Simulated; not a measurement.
The following input was run with an electronic-structure code.

```yaml
crystal:
  lattice:
    - [4.24003056, 0.0, 0.0]
    - [0.0, 4.24003056, 0.0]
    - [0.0, 0.0, 4.24003056]
  atoms:
    - { symbol: "Y", position: [-0.0262710371, -0.0459808007, 0.0708367536] }
    - { symbol: Al, position: [0.0, 0.5, 0.5] }
    - { symbol: Al, position: [0.5, 0.5, 0.0] }
    - { symbol: Al, position: [0.5, 0.0, 0.5] }
basis:
  ecutwfc: 420
kpoints:
  mp_grid: { grid: [10, 10, 10] }
hamiltonian:
  xc: pbe
scf:
  occupations: { method: gaussian, width: 0.1 }
output:
  forces: true
  stress: true
  eigenvalues: true
```

It can be run as
```bash
dft run input.yaml --threads 1 --pin off --backend cpu --events-out ev --progress --plain --runs-dir out  # memory cap (--max-ram) not shown
```

Level of theory: DFT PBE, scalar-relativistic, plane waves, PAW.

Part of what the program printed, abridged:

```
Pseudopotentials: kind: paw
Pseudopotential: Y, paw, valence charge 11, recommended cutoff 420 eV (normal)
Pseudopotential: Al, paw, valence charge 3, recommended cutoff 420 eV (normal)
Functional definition: PBE
Crystal: 4 atoms, lattice volume = 76.227 Å³
Basis set: ecut = 420 eV, 1503 PW (Γ), exchange–correlation on 60×60×60 points (8 copies of the dense FFT grid, shifted against one another)
Bands: 14, of which v1, the nominal top of the filled ones, is band 10 counted from 1 (9 counted from 0)
Symmetry: 1 space group operations
Space group: P1 (ITA 1), of the structure as read, at distance tolerance 4.2e-5 Å
k-points: 504 of 1000 (time reversal used)
Initial density: superposition of atomic densities (neutral atoms: chi_scale 0, normalization atom), corrected by the library's trained network
Initial wavefunctions: pseudopotential atomic-orbital guess
Functional: x = pbe(κ = 0.804, μ = 0.21951497), c = pbe(β = 0.06672455)
SCF iter   1: F=—  HF=-5462.125425 eV  |F-HF|=—  |Δ(HF+E_count)|=         —  Δρ=2.24e-3  dr2=8.99e-3  ethr=1.77e-3  ⟨swp⟩=5.5  Hψ=42702  notcnv=0
SCF iter   2: F=—  HF=-5462.123937 eV  |F-HF|=—  |Δ(HF+E_count)|=   1.49e-3  Δρ=1.39e-3  dr2=3.27e-3  ethr=4.49e-5  ⟨swp⟩=1.0  Hψ=11093  notcnv=0
SCF iter   3: F=—  HF=-5462.123159 eV  |F-HF|=—  |Δ(HF+E_count)|=   7.77e-4  Δρ=2.02e-4  dr2=5.04e-5  ethr=1.64e-5  ⟨swp⟩=2.0  Hψ=9903  notcnv=0
SCF iter   4: F=—  HF=-5462.123331 eV  |F-HF|=—  |Δ(HF+E_count)|=   1.72e-4  Δρ=3.95e-5  dr2=9.59e-7  ethr=2.52e-7  ⟨swp⟩=2.2  Hψ=10183  notcnv=0
SCF iter   5: F=-5462.123331 eV  HF=-5462.123331 eV  |F-HF|=5.52e-9  |Δ(HF+E_count)|=   2.60e-7  Δρ=6.72e-6  dr2=3.35e-8  ethr=4.80e-9  ⟨swp⟩=2.7  Hψ=11112  notcnv=0
SCF iter   6: F=-5462.123331 eV  HF=-5462.123331 eV  |F-HF|=3.46e-11  |Δ(HF+E_count)|=   1.01e-8  Δρ=1.14e-6  dr2=9.83e-10  ethr=1.67e-10  ⟨swp⟩=2.2  Hψ=23435  notcnv=0
SCF 1 converged in 6 iterations: F = -5462.123331 eV  dr2 = 9.83e-10
SCF converged after 6 iterations
Free energy (F): -5462.123331 eV
Harris-Foulkes:  -5462.123331 eV  (|F-HF|=3.46e-11)
Internal energy: -5462.118284 eV  (E = F + TS)
E sigma→0 (E₀):  -5462.120808 eV
Entropy (-TS):   -0.005047 eV (-1.262 meV/atom)
Fermi energy:    9.116620 eV
--- Per-component energies (eV) ---
  E_band       = -75.345686
  E_kinetic    = 377.736493
  E_local      = -704.006991  (includes V_loc(G=0)·N_el)
  E_nonlocal   = 82.177528
  E_hartree    = 260.860412
  E_xc         = -294.106207
  E_vxc        = -288.133523  (∫ρ·V_xc dr)
  E_paw        = -4227.990802  (= ΣΔE_a)
  E_vpaw       = -64.839885  (= ΣTr[D̂ρ^β])
  E_aug_tail   = -0.000003  (compensation charges beyond the density's cutoff)
  E_ewald      = -956.788714
  E_smearing   = -0.005047  (= −TS)
--- Forces (eV/Å), atoms counted from 1 ---
  atom   1  Y      1.26421229     2.19192838    -3.26360626
  atom   2  Al    -0.04182294    -1.18429496     1.60761089
  atom   3  Al    -0.55978925    -0.91483759     0.18600295
  atom   4  Al    -0.66259798    -0.09279280     1.46999092
--- Stress (GPa, compression-positive) ---
        4.094839       0.531526      -0.996216
        0.531526       4.366644      -1.902167
       -0.996216      -1.902167       4.602390
  P = ⅓ Tr σ = 4.3546 GPa (43.546 kbar)
--- Band table (eV; the first three rows and the last of 504) ---
  k-point 0: bands = ["-32.5927", "-12.7872", "-12.7540", "-12.7346", "-0.2091", "6.1568", "6.2004", "7.6768", "7.7107", "7.7766", "10.5962", "10.6663", "10.8064", "10.9510"]
  k-point 1: bands = ["-32.5924", "-12.7913", "-12.7533", "-12.7390", "-0.1155", "5.7628", "6.2279", "7.6418", "7.6657", "8.0365", "10.5021", "10.5880", "10.9616", "11.2055"]
  k-point 2: bands = ["-32.5916", "-12.8066", "-12.7518", "-12.7456", "0.1603", "4.8617", "6.4330", "7.5701", "7.5915", "8.5411", "10.3423", "10.4520", "11.0918", "11.4418"]
  k-point 503: bands = ["-32.5833", "-12.8562", "-12.8248", "-12.8025", "4.2007", "4.2526", "4.2810", "5.0504", "6.9323", "6.9443", "7.0371", "10.8812", "12.6647", "12.8703"]
```

The run converged.

Time and hardware: the PBE single point behind this (4 atoms in its input) took 25 s (wall time) on one thread (processor not recorded). The program was a development build.
